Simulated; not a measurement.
# NbRu₃ (Pm-3m) under several functionals

Plane-wave DFT with scalar-relativistic PAW potentials. The same structure was relaxed (cell and atoms, symmetry kept) in separate runs at each level. No spin polarisation.

Task: How do the levels LDA, PBE, PBE+D3(BJ), PBEsol, r2SCAN compare?

Result:
| level | cutoff (eV) | k mesh | V (Å³/atom) | a (Å) | B0 (GPa) |
| --- | --- | --- | --- | --- | --- |
| LDA | 420 | 12×12×12 | 14.018 | 3.827 | – |
| PBEsol | 420 | 12×12×12 | 14.279 | 3.851 | 295 |
| PBE+D3(BJ) | 420 | 12×12×12 | 14.364 | 3.859 | – |
| r2SCAN | 500 | 12×12×12 | 14.507 | 3.872 | 287 |
| PBE | 420 | 12×12×12 | 14.761 | 3.894 | – |

The usual order of volumes, LDA < PBEsol < PBE, holds here (14.018, 14.279, 14.761 Å³/atom). As a rule LDA overbinds; PBEsol, built on the gradient expansion of slowly varying densities, lies between LDA and PBE; PBE's stronger gradient term for exchange weakens bonds. Adding D3 to PBE changes the volume by -2.7 %; the term is attractive, so it pulls cells in. In metals the pairwise form ignores screening by the conduction electrons and often pulls in too far. r2SCAN lies 1.7 % under PBE in volume. B0 goes from 295.0 to 287.2 GPa as the volume grows by 1.6 %; on one curve with B' = 4.5 the volume alone, B ∝ V^(−B'), would give 274.7 GPa, and the rest of the difference is the functional's own stiffness.

Cost: 13 of the runs behind this (inputs of 4 atoms) needed 7 to 78 s of wall time each (median 18 s), on one thread of Arm Neoverse V2 or Intel Xeon Platinum 8259CL (Skylake/Cascade Lake). Of these: PBEsol single point (4 runs), 7 to 11 s each; PBEsol cell relaxation, 43 s; PBE+D3(BJ) cell relaxation, 45 s; r2SCAN cell relaxation, 78 s. Each time covers all that its run computed. The hosts were shared, and the program was a development build.
